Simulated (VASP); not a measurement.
# GaAs (Imm2) in VASP: further runs

The runs below take GaAs through single point, with PBEsol.

Program: VASP 6.6.1. These are calculated values, not measurements. Logs are shortened: lines on timing, memory, paths and dates and some standing lists are left out, and cuts for length are marked.

## (1) Starting point

The structure is orthorhombic, space group Imm2 (No. 44). The conventional cell has a = 4.956 Å, b = 5.263 Å, c = 2.970 Å, α = 90.00°, β = 90.00°, γ = 90.00°. Around As (site symmetry mm2) lie 4 Ga at 2.67 to 2.69 Å and 2 As at 2.97 Å. Ga (site symmetry mm2) is surrounded by 4 As at 2.67 to 2.69 Å and 2 Ga at 2.97 Å.

Measurements of this composition are mostly on another form, of space group No. 216.

## (2) Single point, PBEsol, spin-orbit coupling, no magnetisation

Input file INCAR:

```
PREC = Accurate
ENCUT = 300
EDIFF = 1E-7
ISMEAR = 0
SIGMA = 0.02
LREAL = F
LASPH = T
NELM = 100
ALGO = Normal
ISIF = 2
LWAVE = F
LCHARG = F
MAGMOM = 0 0 0 0 0 0
LORBIT = 11
LSORBIT = T
GGA_COMPAT = F
GGA = PS
NBANDS = 34
```

Input file KPOINTS:

```
regular mesh
0
Gamma
  4 4 4
```

Input file POSCAR:

```
GaAs
1.0
   -2.4780500000      2.6317040000      1.4848330000
    2.4780500000     -2.6317040000      1.4848330000
    2.4780500000      2.6317040000     -1.4848330000
As Ga
1 1
Direct
    0.9524160000      0.9524160000      0.0000000000
    0.6020630000      0.1020630000      0.5000000000
```

Potentials or basis: VASP PAW PBE potentials, release 64 (As, Ga_d).

Launch:

```sh
cat potpaw_PBE.64/As/POTCAR potpaw_PBE.64/Ga_d/POTCAR > POTCAR
mpirun -np 1 vasp_ncl > vasp.out
```

OUTCAR:

```text
PREC = Accurate
   ENCUT = 300
   EDIFF = 1E-7
   ISMEAR = 0
   LREAL = F
   LASPH = T
   NELM = 100
   ISIF = 2
   LORBIT = 11
   LSORBIT = T
   GGA = PS

 Found     26 irreducible k-points:

 Following reciprocal coordinates:
            Coordinates               Weight
  0.000000  0.000000  0.000000      1.000000
  0.250000  0.000000  0.000000      2.000000
 -0.250000  0.000000  0.000000      2.000000
  0.500000  0.000000  0.000000      2.000000
  0.000000  0.250000 -0.000000      2.000000
 -0.000000 -0.250000  0.000000      2.000000
   k-points           NKPTS =     26   k-points in BZ     NKDIM =     26   number of bands    NBANDS=     34
   number of dos      NEDOS =    301   number of ions     NIONS =      2
   total plane-waves  NPLWV =  13824
   dimension x,y,z NGX =    24 NGY =   24 NGZ =   24
   dimension x,y,z NGXF=    48 NGYF=   48 NGZF=   48
   ions per type =               1   1
   NGX,Y,Z   is equivalent  to a cutoff of  10.21, 10.21, 10.21 a.u.
   NGXF,Y,Z  is equivalent  to a cutoff of  20.42, 20.42, 20.42 a.u.
 SYSTEM =  unknown system
   PREC   = accura    normal or accurate (medium, high low for compatibility)
   ISTART =      0    job   : 0-new  1-cont  2-samecut
   ICHARG =      2    charge: 1-file 2-atom 10-const
   ISPIN  =      1    spin polarized calculation?
   LNONCOLLINEAR =      T non collinear calculations
   LSORBIT =      T    spin-orbit coupling
   LASPH  =      T    aspherical Exc in radial PAW
   ENCUT  =  300.0 eV  22.05 Ry    4.70 a.u.   5.52  5.52  5.52*2*pi/ulx,y,z
   NELM   =    100;   NELMIN=  2; NELMDL= -5     # of ELM steps
   EDIFF  = 0.1E-06   stopping-criterion for ELM
   LREAL  =      F    real-space projection
   EDIFFG = 0.1E-05   stopping-criterion for IOM
   NSW    =      0    number of steps for IOM
   IBRION =     -1    ionic relax: 0-MD 1-quasi-New 2-CG
   NFREE  =      0    steps in history (QN), initial steepest desc. (CG)
   ISIF   =      2    stress and relaxation
   ISYM   =      2    0-nonsym 1-usesym 2-fastsym
   POTIM  = 0.5000    time-step for ionic-motion
   TEBEG  =    0.0;   TEEND  =   0.0 temperature during run
   PSTRESS=    0.0 pullay stress
   NELECT =      18.0000    total number of electrons
   NUPDOWN=      -1.0000    fix difference up-down
   EMIN   =  10.00;   EMAX   =-10.00  energy-range for DOS
   EFERMI =   0.00;   METHOD = LEGACY
   ISMEAR =     0;   SIGMA  =   0.02  broadening in eV -4-tet -1-fermi 0-gaus
   EFERMI_NEDOS =   21; number of points for ismear=-14 and -15
   IALGO  =     38    algorithm
   IMIX   =      4    mixing-type and parameters
     AMIX     =   0.40;   BMIX     =  1.00
     AMIX_MAG =   1.60;   BMIX_MAG =  1.00
  volume/ion in A,a.u.               =      19.37       130.69
  Fermi-wavevector in a.u.,A,eV,Ry     =   1.268053  2.396273 21.877605  1.607959
  Thomas-Fermi vector in A             =   2.401168
   LORBIT       =     11    0 simple, 1 ext, 2 COOP (PROOUT), +10 PAW based schemes
   GGA     = PS    functional components
   LHFCALC =     F    Hartree Fock is set to
   AEXX    =    0.0000 exact exchange contribution
   IVDW    =     0    specifies the selected vdW correction
   LEPSILON=     F    determine dielectric tensor
   LRPA    =     F    only Hartree local field effects (RPA)
 Gauss-broadening in eV      SIGMA  =   0.02
  energy-cutoff  :      300.00
  volume of cell :       38.73
 maximum number of plane-waves:       936
 NGX is ok and might be reduce to    24
   NGX = 11   NGY = 11   NGZ = 11

 number of electron      17.9999973 magnetization       0.0000000      0.0000000      0.0000000

 number of electron      17.9999973 magnetization      -0.0000000     -0.0000000     -0.0000000

 Free energy of the ion-electron system (eV)
  ---------------------------------------------------
  ext. energy  EPLUGINS =         0.00000000
  ---------------------------------------------------
  free energy    TOTEN  =        -8.56690050 eV

  energy without entropy =       -8.56603794  energy(sigma->0) =       -8.56646922

 E-fermi :   5.1371     XC(G=0): -10.8395

 val. band max:        5.1363863031   @ k =   0.5000   0.5000   0.0000
 cond. band min:       5.1422669117   @ k =  -0.2500   0.0000   0.0000
 fundamental gap:      0.0058806086
 Fermi energy:         5.1370753489

 k-point     1 :       0.0000    0.0000    0.0000
  band No.  band energies     occupation
      1      -9.8022      1.00000
      2      -9.8022      1.00000
      3      -9.7448      1.00000
      4      -9.7448      1.00000
      5      -9.3458      1.00000
      6      -9.3458      1.00000
[... 22 lines left out ...]
     29      16.1685      0.00000
     30      16.1685      0.00000

 k-point     2 :       0.2500    0.0000    0.0000
  band No.  band energies     occupation
      1      -9.7703      1.00000
      2      -9.7668      1.00000
      3      -9.7507      1.00000
      4      -9.7503      1.00000
      5      -9.3249      1.00000
      6      -9.3177      1.00000
[... 22 lines left out ...]
     29      13.8028      0.00000
     30      13.8033      0.00000

 k-point     3 :      -0.2500    0.0000    0.0000
  band No.  band energies     occupation
      1      -9.7703      1.00000
      2      -9.7668      1.00000
      3      -9.7507      1.00000
      4      -9.7503      1.00000
      5      -9.3249      1.00000
      6      -9.3177      1.00000
[... 22 lines left out ...]
     29      13.8028      0.00000
     30      13.8033      0.00000

 k-point     4 :       0.5000    0.0000    0.0000
  band No.  band energies     occupation
      1      -9.7643      1.00000
      2      -9.7643      1.00000
      3      -9.7585      1.00000
      4      -9.7585      1.00000
      5      -9.3438      1.00000
      6      -9.3438      1.00000
[... 22 lines left out ...]
     29      16.8109      0.00000
     30      16.8109      0.00000

 k-point     5 :       0.0000    0.2500   -0.0000
  band No.  band energies     occupation
      1      -9.7765      1.00000
      2      -9.7684      1.00000
      3      -9.7503      1.00000
      4      -9.7493      1.00000
      5      -9.3331      1.00000
      6      -9.3220      1.00000
[... 22 lines left out ...]
     29      15.0002      0.00000
     30      15.0010      0.00000

 k-point     6 :      -0.0000   -0.2500    0.0000
  band No.  band energies     occupation
      1      -9.7765      1.00000
      2      -9.7684      1.00000
      3      -9.7503      1.00000
      4      -9.7493      1.00000
      5      -9.3331      1.00000
      6      -9.3220      1.00000
[... 22 lines left out ...]
     29      15.0002      0.00000
     30      15.0010      0.00000

 [... further k-points ...]

 [bands above 30 left out]

------------------------ aborting loop because EDIFF is reached ----------------------------------------

  FORCE on cell =-STRESS in cart. coord.  units (eV):
  Direction    XX          YY          ZZ          XY          YZ          ZX
  --------------------------------------------------------------------------------------
  -------------------------------------------------------------------------------------
  Total       -1.1587211     -2.4826405     -0.0686804      0.0000000      0.0000000      0.0000000
  in kB      -47.9297094   -102.6927313     -2.8409166      0.0000000      0.0000000      0.0000000
  external PRESSURE =     -51.1544525 kB  Pullay stress =       0.0000000 kB

 VOLUME and BASIS-vectors are now :
 -----------------------------------------------------------------------------
  energy-cutoff  :      300.00
  volume of cell :       38.73
      direct lattice vectors                 reciprocal lattice vectors
    -2.478050000  2.631704000  1.484833000     0.000000000  0.189990972  0.336738206
     2.478050000 -2.631704000  1.484833000     0.201771554  0.000000000  0.336738206
     2.478050000  2.631704000 -1.484833000     0.201771554  0.189990972  0.000000000

 POSITION                                       TOTAL-FORCE (eV/Angst)
 -----------------------------------------------------------------------------------
      0.00000      0.00000      2.82836         0.000000      0.000000     -0.062641
      0.00000      2.63170      0.30309        -0.000000     -0.000000      0.062641
 -----------------------------------------------------------------------------------
    total drift:                                0.000001     -0.000001      0.000734

  FREE ENERGIE OF THE ION-ELECTRON SYSTEM (eV)
  ---------------------------------------------------
  free  energy   TOTEN  =        -8.5669005046 eV

  energy  without entropy=       -8.5660379384  energy(sigma->0) =       -8.56646922

 Spin-Orbit-Coupling matrix elements

 Ion:    1  E_soc:     -0.0267449
 l=   1
     0.0000000    -0.0042511    -0.0045345
    -0.0042511     0.0000000    -0.0045671
    -0.0045345    -0.0045671     0.0000000
 l=   2
     0.0000000    -0.0000008     0.0000000    -0.0000001    -0.0000037
    -0.0000008     0.0000000    -0.0000065    -0.0000005    -0.0000008
     0.0000000    -0.0000065     0.0000000    -0.0000062     0.0000000
    -0.0000001    -0.0000005    -0.0000062     0.0000000    -0.0000010
    -0.0000037    -0.0000008     0.0000000    -0.0000010     0.0000000
 l=   3
     0.0000000     0.0000000     0.0000000     0.0000000     0.0000000     0.0000000     0.0000000
     0.0000000     0.0000000     0.0000000     0.0000000     0.0000000     0.0000000     0.0000000
     0.0000000     0.0000000     0.0000000     0.0000000     0.0000000     0.0000000     0.0000000
     0.0000000     0.0000000     0.0000000     0.0000000     0.0000000     0.0000000     0.0000000
     0.0000000     0.0000000     0.0000000     0.0000000     0.0000000     0.0000000     0.0000000
     0.0000000     0.0000000     0.0000000     0.0000000     0.0000000     0.0000000     0.0000000
     0.0000000     0.0000000     0.0000000     0.0000000     0.0000000     0.0000000     0.0000000

 Ion:    2  E_soc:     -0.0105548
 l=   1
     0.0000000    -0.0009770    -0.0009693
    -0.0009770     0.0000000    -0.0009068
    -0.0009693    -0.0009068     0.0000000
 l=   2
     0.0000000    -0.0001675     0.0000000    -0.0001636    -0.0006308
    -0.0001675     0.0000000    -0.0004905    -0.0001637    -0.0001584
     0.0000000    -0.0004905     0.0000000    -0.0004917     0.0000000
    -0.0001636    -0.0001637    -0.0004917     0.0000000    -0.0001582
    -0.0006308    -0.0001584     0.0000000    -0.0001582     0.0000000
 l=   3
     0.0000000     0.0000000     0.0000000     0.0000000     0.0000000     0.0000000     0.0000000
     0.0000000     0.0000000     0.0000000     0.0000000     0.0000000     0.0000000     0.0000000
     0.0000000     0.0000000     0.0000000     0.0000000     0.0000000     0.0000000     0.0000000
     0.0000000     0.0000000     0.0000000     0.0000000     0.0000000     0.0000000     0.0000000
     0.0000000     0.0000000     0.0000000     0.0000000     0.0000000     0.0000000     0.0000000
     0.0000000     0.0000000     0.0000000     0.0000000     0.0000000     0.0000000     0.0000000
     0.0000000     0.0000000     0.0000000     0.0000000     0.0000000     0.0000000     0.0000000

 total charge

# of ion       s       p       d       tot
------------------------------------------
    1        1.281   1.370   0.040   2.691
    2        0.955   0.579   9.972  11.506
--------------------------------------------------
tot          2.236   1.949  10.012  14.197

 magnetization (x)

# of ion       s       p       d       tot
------------------------------------------
    1        0.000   0.000   0.000   0.000
    2        0.000   0.000  -0.000  -0.000
--------------------------------------------------
tot          0.000   0.000  -0.000  -0.000

 magnetization (y)

# of ion       s       p       d       tot
------------------------------------------
    1        0.000   0.000  -0.000  -0.000
    2        0.000  -0.000   0.000  -0.000
--------------------------------------------------
tot          0.000  -0.000   0.000  -0.000

 magnetization (z)

# of ion       s       p       d       tot
------------------------------------------
    1        0.000   0.000   0.000   0.000
    2        0.000  -0.000   0.000   0.000
--------------------------------------------------
tot          0.000  -0.000   0.000   0.000
```

It took 16 s on 1 thread of Intel Xeon 6975P-C (Granite Rapids), shared host; peak memory 0.19 GiB.

The run converged, but some of its settings lie outside the range that counts as converged, so its numbers aren't taken as properties of the crystal.

Results:

```
Free energy                                           : -8.5669 eV
Largest force                                         : 0.063 eV/Å
Valence electrons inside the program's atomic spheres : As 2.69; Ga 11.51
```

Caveat: the k mesh is coarse (spacing up to 0.62 Å⁻¹), so the values aren't converged; the cutoff is under 1.25 times the usual one of these potentials, so pressure, stress and relaxed cells hold a basis-set (Pulay) error; the PAW data sets were made with another functional, which shifts forces and pressure a little.

## (3) Single point, PBEsol, spin-orbit coupling, no magnetisation

Edit INCAR of step 2 so:

```diff
@@ -1,3 +1,3 @@
 PREC = Accurate
-ENCUT = 300
+ENCUT = 350
 EDIFF = 1E-7
```

KPOINTS is that of step 2.

POSCAR is that of step 2.

Potentials or basis: VASP PAW PBE potentials, release 64 (As, Ga_d).

Launch:

```sh
cat potpaw_PBE.64/As/POTCAR potpaw_PBE.64/Ga_d/POTCAR > POTCAR
mpirun -np 1 vasp_ncl > vasp.out
```

Wall time 16 s (1 thread of Intel Xeon 6975P-C (Granite Rapids), shared host); peak memory 0.2 GiB.

These settings aren't checked as converged: the numbers below hold their error.

What came out:

- Free energy: -8.5661 eV
- Pressure: -5.2 GPa
- Largest force: 0.063 eV/Å
- Valence electrons inside the program's atomic spheres: As 2.69; Ga 11.51

Caveat: the k mesh is coarse (spacing up to 0.62 Å⁻¹), so the values aren't converged; the cutoff is under 1.25 times the usual one of these potentials, so pressure, stress and relaxed cells hold a basis-set (Pulay) error; the PAW data sets were made with another functional, which shifts forces and pressure a little.

## (4) Single point, PBEsol, spin-orbit coupling, no magnetisation

Edit INCAR of step 3 so:

```diff
@@ -1,3 +1,3 @@
 PREC = Accurate
-ENCUT = 350
+ENCUT = 400
 EDIFF = 1E-7
```

KPOINTS is that of step 3.

POSCAR is that of step 3.

Launch:

```sh
cat potpaw_PBE.64/As/POTCAR potpaw_PBE.64/Ga_d/POTCAR > POTCAR
mpirun -np 1 vasp_ncl > vasp.out
```

Run time: 30 s. Hardware: 1 thread of Intel Xeon 6975P-C (Granite Rapids), shared host; peak memory 0.25 GiB.

These settings aren't checked as converged: the numbers below hold their error.

What came out:

| Item | Value |
| --- | --- |
| Free energy | -8.5665 eV |
| Pressure | -5.3 GPa |
| Largest force | 0.062 eV/Å |
| Valence electrons inside the program's atomic spheres | As 2.69; Ga 11.51 |

Caveat: the k mesh is coarse (spacing up to 0.62 Å⁻¹), so the values aren't converged; the PAW data sets were made with another functional, which shifts forces and pressure a little.

## (5) Single point, PBEsol, spin-orbit coupling, no magnetisation

Edit INCAR of step 4 so:

```diff
@@ -1,3 +1,3 @@
 PREC = Accurate
-ENCUT = 400
+ENCUT = 500
 EDIFF = 1E-7
```

KPOINTS is that of step 4.

POSCAR is that of step 4.

Launch:

```sh
cat potpaw_PBE.64/As/POTCAR potpaw_PBE.64/Ga_d/POTCAR > POTCAR
mpirun -np 1 vasp_ncl > vasp.out
```

Wall time 32 s (1 thread of Intel Xeon 6975P-C (Granite Rapids), shared host); peak memory 0.26 GiB.

The run converged, but some of its settings lie outside the range that counts as converged, so its numbers aren't taken as properties of the crystal.

What came out:

- Free energy: -8.5679 eV
- Pressure: -5.1 GPa
- Largest force: 0.062 eV/Å
- Valence electrons inside the program's atomic spheres: As 2.69; Ga 11.51

Caveat: the k mesh is coarse (spacing up to 0.62 Å⁻¹), so the values aren't converged; the PAW data sets were made with another functional, which shifts forces and pressure a little.

## (6) Single point, PBEsol, spin-orbit coupling, no magnetisation

Edit INCAR of step 5 so:

```diff
@@ -1,3 +1,3 @@
 PREC = Accurate
-ENCUT = 500
+ENCUT = 250
 EDIFF = 1E-7
```

Input file KPOINTS:

```
regular mesh
0
Gamma
  6 6 6
```

POSCAR is that of step 5.

Potentials or basis: VASP PAW PBE potentials, release 64 (As, Ga_d).

Launch:

```sh
cat potpaw_PBE.64/As/POTCAR potpaw_PBE.64/Ga_d/POTCAR > POTCAR
mpirun -np 1 vasp_ncl > vasp.out
```

It took 32 s on 1 thread of Intel Xeon 6975P-C (Granite Rapids), shared host; peak memory 0.18 GiB.

The run converged, but a check on its numbers failed (symmetry, net force, bounds or a known fault of this set-up), so they aren't taken as properties of the crystal.

Caveat: the k mesh is coarse (spacing up to 0.41 Å⁻¹), so the values aren't converged; the cutoff lies under the usual one of these potentials, so the numbers hold a large basis-set error; the PAW data sets were made with another functional, which shifts forces and pressure a little.
